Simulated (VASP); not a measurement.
# BeSe: G0W0 in imaginary time on PBE

BeSe, F-43m (no. 216), 2 atoms in the cell. PBE, GW; PAW potentials Se_GW, Be_GW (PBE set).

GW scheme: G0W0 low-scaling; Iterations: 1; Orbital cutoff (eV): 300; Response cutoff (eV): 100; Empty bands, in units of the plane waves under the response cutoff: 1; Frequency points: 12.

## Input

INCAR.step1:
```
SYSTEM = BeSe
PREC = Accurate
ENCUT = 300
ISMEAR = 0
SIGMA = 0.05
LASPH = .TRUE.
LREAL = .FALSE.
GGA = PE
ALGO = Normal
EDIFF = 1E-8
NELM = 150
LWAVE = .TRUE.
LCHARG = .FALSE.
```

INCAR.step2, as INCAR.step1 but for:
```
- ALGO = Normal
- NELM = 150
+ ALGO = Exact
+ NELM = 1
+ ISTART = 1
+ NBANDS = 76
+ LOPTICS = .TRUE.
```

INCAR.step3:
```
SYSTEM = BeSe
PREC = Accurate
ENCUT = 300
ISMEAR = 0
SIGMA = 0.05
LASPH = .TRUE.
LREAL = .FALSE.
GGA = PE
ALGO = G0W0R
NBANDS = 76
NBANDSGW = 8
ENCUTGW = 100
NOMEGA = 12
PRECFOCK = Fast
ISTART = 1
LWAVE = .FALSE.
LCHARG = .FALSE.
MAXMEM = 1800
LFOCKSTD = .TRUE.
```

KPOINTS:
```
k-points
0
Gamma
  2 2 2
```

POSCAR:
```
BeSe
1.0
    0.0000000000      2.5350000000      2.5350000000
    2.5350000000      0.0000000000      2.5350000000
    2.5350000000      2.5350000000      0.0000000000
Se Be
1 1
Direct
    0.7500000000      0.7500000000      0.7500000000
    0.0000000000      0.0000000000      0.0000000000
```

Commands (each step's output is kept before the next begins):
```
cat potpaw_PBE.64/Se_GW/POTCAR potpaw_PBE.64/Be_GW/POTCAR > POTCAR
cp INCAR.step1 INCAR
mpirun -np 4 vasp_std > vasp.out
cp INCAR.step2 INCAR
mpirun -np 4 vasp_std > vasp.out
cp INCAR.step3 INCAR
mpirun -np 4 vasp_std > vasp.out
```

## Result

- Quasiparticle gap on the mesh (eV): 3.09
- Gap of the starting point on the mesh (eV): 2.37
- Quasiparticle gap at the zone centre (eV): 5.81
- Starting gap at the zone centre (eV): 4.65
- Correction of the gap between the band edges on the mesh (eV): 0.71
- Shift of the valence top (eV): -0.72
- Shift of the conduction bottom (eV): -0.01
- Z of the valence top at the zone centre: 0.79

Levels near the gap:

| k point | band | start (eV) | quasiparticle (eV) |
|---|---|---|---|
| 0 0 0 | 1 | -10.34 | -11.28 |
| 0 0 0 | 2 | 3.74 | 3.02 |
| 0 0 0 | 3 | 3.74 | 3.02 |
| 0 0 0 | 4 | 3.74 | 3.02 |
| 0 0 0 | 5 | 8.39 | 8.82 |
| 0 0 0 | 6 | 8.55 | 8.94 |
| 0 0 0 | 7 | 8.55 | 8.94 |
| 0 0 0 | 8 | 8.55 | 8.94 |
| 0.5 0.5 0 | 1 | -8.32 | -8.98 |
| 0.5 0.5 0 | 2 | -1.68 | -2.78 |
| 0.5 0.5 0 | 3 | 0.85 | -0.04 |
| 0.5 0.5 0 | 4 | 0.85 | -0.04 |
| 0.5 0.5 0 | 5 | 6.11 | 6.10 |
| 0.5 0.5 0 | 6 | 7.75 | 7.84 |
| 0.5 0.5 0 | 7 | 15.69 | 16.29 |
| 0.5 0.5 0 | 8 | 15.69 | 16.29 |

Limits: the gaps are those between levels on the mesh, so a band edge that lies off it isn't seen.

VASP 6.6.1 took 18 s on 4 cores (AMD EPYC 9R45 (Zen 5)), a shared host.
